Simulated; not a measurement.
**YbH2, single point**

System: YbH2, a measured crystal structure (space group Pnma); the cell holds 12 atoms. Source: COD entry 2310621, which need not be the ambient phase.

Method: DFT, PBE+U, PAW, plane waves, scalar-relativistic.

Input:

```yaml
crystal:
  lattice:
    - [5.871, 0.0, 0.0]
    - [0.0, 3.561, 0.0]
    - [0.0, 0.0, 6.763]
  atoms:
    - { symbol: H, position: [0.004, 0.25, 0.742] }
    - { symbol: H, position: [0.496, 0.75, 0.242] }
    - { symbol: H, position: [0.504, 0.25, 0.758] }
    - { symbol: H, position: [0.996, 0.75, 0.258] }
    - { symbol: Yb, position: [0.24, 0.25, 0.11] }
    - { symbol: Yb, position: [0.26, 0.75, 0.61] }
    - { symbol: Yb, position: [0.74, 0.25, 0.39] }
    - { symbol: Yb, position: [0.76, 0.75, 0.89] }
    - { symbol: H, position: [0.24, 0.25, 0.43] }
    - { symbol: H, position: [0.26, 0.75, 0.93] }
    - { symbol: H, position: [0.74, 0.25, 0.07] }
    - { symbol: H, position: [0.76, 0.75, 0.57] }
hamiltonian:
  xc: pbe
  pseudopotentials: { kind: paw }
  hubbard: { sites: [{ species: Yb, l: f, u_eff: 3.0 }] }
basis:
  ecutwfc: 420
kpoints:
  mp_grid: { grid: [3, 4, 3] }
scf:
  occupations: { method: fermi_dirac, width: 0.1 }
  lower_state_search: "off"
output:
  forces: true
  stress: true
magnetization:
  spin_polarized: true
```

The run was started with:
```sh
dft run input.yaml --threads 4 --pin off --max-ram 9216MiB --backend cpu --events-out ev --progress --plain --runs-dir out
```

What the program printed (shortened):

```
H: projections on atomic orbitals take those of the free atom 1s1, of charge +0.00 (hamiltonian.pseudopotentials.projection_atoms); the dataset's partial waves leave at most 1.2e-11 of an orbital's norm unspanned inside its sphere
Yb: projections on atomic orbitals take those of the free atom [Kr 4d10] 4f14 5s2 5p6 5d0 6s2, of charge +0.00 (hamiltonian.pseudopotentials.projection_atoms); the dataset's partial waves leave at most 1.5e-4 of an orbital's norm unspanned inside its sphere
band count auto-derived: 66 (N_el = 104.0; filled up to band 52; 64 by the electrons, moments and atoms)
Pseudopotentials: kind: paw
Pseudopotential: H, paw, valence charge 1, recommended cutoff 420 eV (normal), H.paw
Pseudopotential: Yb, paw, valence charge 24, recommended cutoff 420 eV (normal), Yb.paw
Functional definition: PBE
Crystal: 12 atoms, lattice volume = 141.392 Å³
Basis set: ecut = 420 eV, 2779 PW (Γ), exchange–correlation on 80×48×96 points (8 copies of the dense FFT grid, shifted against one another)
Bands: 66, of which v1, the nominal top of the filled ones, is band 52 counted from 1 (51 counted from 0)
Symmetry: 8 space group operations
Space group: Pnma (ITA 62), of the structure as read, at distance tolerance 5.2e-5 Å
k-points: 12 of 36
Non-local potential: H, projectors of the file, l = 0: 2, l = 1: 1
Non-local potential: Yb, projectors of the file, l = 0: 3, l = 1: 2, l = 2: 2, l = 3: 3
Initial density: superposition of atomic densities (chi_scale 0.1, normalization cell)
Initial wavefunctions: pseudopotential atomic-orbital guess
Functional: x = pbe(κ = 0.804, μ = 0.2195149727645171), c = pbe(β = 0.06672455060314922)
SCF iter   1: F=—  HF=-55313.870254 eV  |F-HF|=—  |Δ(HF+E_count)|=         —  Δρ=3.49e-2 (↑3.49e-2 ↓3.49e-2)  dr2=6.29e0  dr2_m=0.00e0  M=0.000 μB ∫|m|=0.000 μB  β_m=0.30  ethr=3.10e-3  ⟨swp⟩=6.4  Hψ=3177  notcnv=0
preconditioner: auto → Resta (q_TF=auto, 2.592 Å⁻¹)  ε∞=9.2  [insulator: Δε(μ)=0.499 eV  Ē_g=10.669 eV  σ=0.100 eV  W_gap=0.85  n_scr=42 (ndim 8)  ℏωp=30.6 eV  f_vac=0.000  D(μ)=0.30/eV (n_scr^D=0)  ε∞_Penn≈9.2]
spin=Collinear: Resta preconditioning applied to the charge; magnetization (m = ρ↑ − ρ↓) channel mixes plain (no charge-response kernel on spin).
SCF iter   2: F=—  HF=-55312.955221 eV  |F-HF|=—  |Δ(HF+E_count)|=   9.15e-1  Δρ=2.45e-2 (↑2.45e-2 ↓2.45e-2)  dr2=3.56e0  dr2_m=0.00e0  M=0.000 μB ∫|m|=0.000 μB  β_m=0.48  ethr=3.10e-3  ⟨swp⟩=3.2  Hψ=1529  notcnv=0  defer=37
preconditioner: auto → Kerker (q_TF=auto, 2.592 Å⁻¹)  [metal: Δε(μ)=0.129 eV  Ē_g=10.383 eV  σ=0.100 eV  W_gap=0.31  n_scr=42 (ndim 8)  ℏωp=30.6 eV  f_vac=0.000  D(μ)=1.41/eV (n_scr^D=4)]
spin=Collinear: Kerker preconditioning applied to the charge; magnetization (m = ρ↑ − ρ↓) channel mixes plain (no charge-response kernel on spin).
SCF iter   3: F=—  HF=-55312.552640 eV  |F-HF|=—  |Δ(HF+E_count)|=   4.03e-1  Δρ=2.07e-2 (↑2.07e-2 ↓2.07e-2)  dr2=2.06e0  dr2_m=0.00e0  M=0.000 μB ∫|m|=0.000 μB  β_m=0.47  ethr=3.10e-3  ⟨swp⟩=3.0  Hψ=1426  notcnv=0  defer=37
SCF iter   4: F=—  HF=-55303.506496 eV  |F-HF|=—  |Δ(HF+E_count)|=    9.05e0  Δρ=1.35e-1 (↑3.02e-2 ↓1.35e-1)  dr2=1.59e1  dr2_m=7.79e0  M=7.171 μB ∫|m|=7.171 μB  ethr=1.98e-3  ⟨swp⟩=3.0  Hψ=1591  notcnv=0  defer=41
Mixer restart at iter 4: flushing history
SCF iter   5: F=—  HF=-55310.605140 eV  |F-HF|=—  |Δ(HF+E_count)|=         —  Δρ=7.87e-2 (↑7.12e-2 ↓7.87e-2)  dr2=1.30e-1  dr2_m=7.25e0  M=0.290 μB ∫|m|=0.593 μB  β_m=0.47  ethr=1.98e-3  ⟨swp⟩=3.8  Hψ=3210  notcnv=0  defer=60
SCF iter   6: F=—  HF=-55311.515599 eV  |F-HF|=—  |Δ(HF+E_count)|=   9.10e-1  Δρ=4.32e-2 (↑4.32e-2 ↓3.87e-2)  dr2=3.85e-2  dr2_m=2.16e0  M=0.224 μB ∫|m|=0.443 μB  β_m=0.73  ethr=1.25e-4  ⟨swp⟩=3.2  Hψ=3708  notcnv=0  defer=71
SCF iter   7: F=—  HF=-55313.321781 eV  |F-HF|=—  |Δ(HF+E_count)|=    1.81e0  Δρ=2.44e-2 (↑2.14e-2 ↓2.44e-2)  dr2=2.19e0  dr2_m=5.00e-3  M=0.007 μB ∫|m|=0.100 μB  β_m=0.48  ethr=3.70e-5  ⟨swp⟩=4.6  Hψ=5463  notcnv=0  defer=87
Mixer restart at iter 7: flushing history
[... 1 iterations left out ...]
SCF iter   9: F=—  HF=-55311.950652 eV  |F-HF|=—  |Δ(HF+E_count)|=   4.93e-3  Δρ=2.21e-3 (↑2.21e-3 ↓2.21e-3)  dr2=1.87e-2  dr2_m=0.00e0  M=0.000 μB ∫|m|=0.000 μB  β_m=0.24  ethr=2.15e-5  ⟨swp⟩=2.9  Hψ=2034  notcnv=0  defer=34
SCF iter  10: F=—  HF=-55311.942388 eV  |F-HF|=—  |Δ(HF+E_count)|=   8.26e-3  Δρ=6.79e-4 (↑6.79e-4 ↓6.79e-4)  dr2=2.20e-3  dr2_m=0.00e0  M=0.000 μB ∫|m|=0.000 μB  β_m=0.67  ethr=1.80e-5  ⟨swp⟩=2.2  Hψ=1187  notcnv=0  defer=34
SCF iter  11: F=—  HF=-55311.942289 eV  |F-HF|=—  |Δ(HF+E_count)|=   9.91e-5  Δρ=2.55e-4 (↑2.55e-4 ↓2.55e-4)  dr2=2.87e-4  dr2_m=0.00e0  M=0.000 μB ∫|m|=0.000 μB  β_m=0.83  ethr=2.11e-6  ⟨swp⟩=2.3  Hψ=1404  notcnv=0  defer=34
SCF iter  12: F=—  HF=-55311.942303 eV  |F-HF|=—  |Δ(HF+E_count)|=   1.39e-5  Δρ=4.10e-5 (↑4.10e-5 ↓4.10e-5)  dr2=1.34e-5  dr2_m=0.00e0  M=0.000 μB ∫|m|=0.000 μB  β_m=0.86  ethr=2.76e-7  ⟨swp⟩=2.1  Hψ=1306  notcnv=0  defer=34
SCF iter  13: F=—  HF=-55311.942303 eV  |F-HF|=—  |Δ(HF+E_count)|=   2.47e-7  Δρ=2.27e-5 (↑2.27e-5 ↓2.27e-5)  dr2=2.48e-6  dr2_m=0.00e0  M=0.000 μB ∫|m|=0.000 μB  β_m=0.93  ethr=1.29e-8  ⟨swp⟩=2.0  Hψ=1363  notcnv=0  defer=34
SCF iter  14: F=—  HF=-55311.942304 eV  |F-HF|=—  |Δ(HF+E_count)|=   1.25e-6  Δρ=8.99e-6 (↑8.99e-6 ↓8.99e-6)  dr2=4.69e-7  dr2_m=0.00e0  M=0.000 μB ∫|m|=0.000 μB  β_m=0.97  ethr=2.39e-9  ⟨swp⟩=2.1  Hψ=1355  notcnv=0  defer=34
SCF iter  15: F=-55311.942304 eV  HF=-55311.942304 eV  |F-HF|=7.22e-9  |Δ(HF+E_count)|=   9.50e-9  Δρ=2.68e-6 (↑2.68e-6 ↓2.68e-6)  dr2=4.68e-8  dr2_m=0.00e0  M=0.000 μB ∫|m|=0.000 μB  ethr=9.62e-11  ⟨swp⟩=4.2  Hψ=3759  notcnv=0
the last iteration of the SCF fills more bands at one k-point than at another: 51 at σ=↑ k=0 and 52 at σ=↑ k=1; 51 at σ=↓ k=0 and 52 at σ=↓ k=1 (a band counts as filled where it holds over half of its capacity, the bands of one level by their mean; [...]
SCF 1 converged in 15 iterations: F = -55311.942304 eV  dr2 = 4.68e-8
  greatest PAW one-centre occupation: 0.996 electrons in one spin orbital (limit 2), on the Yb atom at site 7 (counted from 0), in its partial waves of l = 0
SCF converged after 15 iterations
Magnetization: 0.0000 μB (52.0000 up, 52.0000 down)
Absolute magnetization: 0.0000 μB (∫|ρ↑−ρ↓|)
Spin contamination: 0.0000 ħ² per cell (⟨S²⟩ above its minimum at these occupations)
Per-site moments (μB) at R_I (Å): [(0.0, 1.0291), (0.0, 1.0291), (0.0, 1.0291), (0.0, 1.0291), (0.0, 0.8910), (0.0, 0.8910), (0.0, 0.8910), (0.0, 0.8910), (0.0, 0.8910), (0.0, 0.8910), (0.0, 0.8910), (0.0, 0.8910)]
Free energy (F): -55311.942304 eV
Harris-Foulkes:  -55311.942304 eV  (|F-HF|=7.22e-9)
Internal energy: -55311.912214 eV  (E = F + TS)
E sigma→0 (E₀):  -55311.927259 eV
Entropy (-TS):   -0.030090 eV (-2.508 meV/atom)
Fermi energy:    11.474755 eV
--- Per-component energies (eV) ---
  E_band       = 100.666127
  E_kinetic    = 1529.473364
  E_local      = -24444.235170  (includes V_loc(G=0)·N_el)
  E_nonlocal   = 2236.189379
  E_hartree    = 10667.587164
  E_xc         = -727.657731
  E_vxc        = -909.916757  (∫ρ·V_xc dr)
  E_hubbard    = 0.652080  (on-site DFT+U / exact-exchange correction)
  E_vhub       = -82.038317  (the Hubbard potential's part of the band-sum identity)
  E_paw        = -29435.639169  (= ΣΔE_a)
  E_vpaw       = 436.007146  (= ΣTr[D̂ρ^β])
  E_aug_tail   = -0.009388  (compensation charges beyond the density's cutoff)
  E_ewald      = -15138.272743
  E_smearing   = -0.030090  (= −TS)
  E_closure    = -0.000000  (closes the sum)
  Σ components = -55311.942304   (vs F -55311.942304, Δ=0.00e0)
--- Forces (eV/Å), atoms counted from 1 ---
  atom   1  H      0.01550123     0.00000000     0.16501561
  atom   2  H     -0.01550123     0.00000000     0.16501561
  atom   3  H      0.01550123    -0.00000000    -0.16501561
  atom   4  H     -0.01550123    -0.00000000    -0.16501561
  atom   5  Yb     0.22438540    -0.00000000    -0.12534271
  atom   6  Yb    -0.22438540    -0.00000000    -0.12534271
  atom   7  Yb     0.22438540     0.00000000     0.12534271
  atom   8  Yb    -0.22438540     0.00000000     0.12534271
  atom   9  H      0.13621053    -0.00000000    -0.06712177
  atom  10  H     -0.13621053    -0.00000000    -0.06712177
  atom  11  H      0.13621053     0.00000000     0.06712177
  atom  12  H     -0.13621053     0.00000000     0.06712177
  max |Σ_I F_I| component: 2.78e-17 eV/Å
--- Stress (GPa, compression-positive) ---
       -4.201412      -0.000000       0.000000
       -0.000000       1.181779       0.000000
        0.000000       0.000000      -0.028222
  P = ⅓ Tr σ = -1.0160 GPa (-10.160 kbar)
```

A static U favours moments and orbital order; the result depends on U and need not be the measured state.

The run took 6 s on 4 threads of Arm Neoverse V1, on a shared host, peak memory 0.65 GiB.
